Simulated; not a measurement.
# YSb: relaxation of cell and atoms with HSE06

The system is YSb.

```xyz
2
Lattice="0.0000 3.0950 3.0950 3.0950 0.0000 3.0950 3.0950 3.0950 0.0000" Properties=species:S:1:pos:R:3 pbc="T T T"
Sb    0.0000    0.0000    0.0000
Y     3.0950    3.0950    3.0950
```

```yaml
Program: an electronic-structure code
Task: relaxation of cell and atoms
Functional: HSE06
Potentials_or_basis: built-in PAW
Cutoff: "420 eV (not typed: the program's choice for these potentials)"
k_mesh: 4 × 4 × 4
Occupations: fermi-dirac, width 0.05 eV
Spin: no spin polarisation
```

```
Relaxed volume                         : 29.61 Å³/atom
Relaxed cell                           : a = 4.375 Å, b = 4.375 Å, c = 4.375 Å, α = 60.00°, β = 60.00°, γ = 60.00°
Space group after relaxing (to 0.05 Å) : Fm-3m (No. 225)
Energy gained by relaxing              : 0.0 meV/atom
Ionic steps                            : 4
Pressure after relaxing                : 0.0 GPa
Band gap on the k mesh                 : none (metal or under the smearing width)
```

Final structure:
```
Sb Y
1.0
     0.00000    3.09378    3.09378
     3.09378    0.00000    3.09378
     3.09378    3.09378    0.00000
Sb Y
1 1
Direct
  0.00000 0.00000 0.00000
  0.50000 0.50000 0.50000
```

Levels at points of the mesh, in eV from the Fermi level:
```
             k point  band 10  band 11  band 12  band 13  band 14  band 15
  (0.00, 0.00, 0.00)   -11.20     0.54     0.54     0.54     1.44     1.44
 (0.00, 0.00, -0.50)    -9.52    -4.96    -2.23    -2.23     3.52     3.52
(0.00, -0.50, -0.50)    -9.85    -3.61    -1.17    -1.17    -0.35     2.91
```

It took 17 s on 2 threads of AMD EPYC 9R45 96-Core Processor (Zen 5), on a shared host, peak memory 0.93 GiB.

Caveat: the k mesh is coarse (spacing up to 0.44 Å⁻¹), so the values aren't converged, least of all with exact exchange; the plane-wave basis is chosen anew once the cell has moved, so the energies of steps on either side of that aren't comparable; the PAW data sets come from PBE, with cores solved anew for the run's functional, which leaves a small shift of forces and pressure. Spin-orbit coupling is left out, which matters for the levels of Sb.
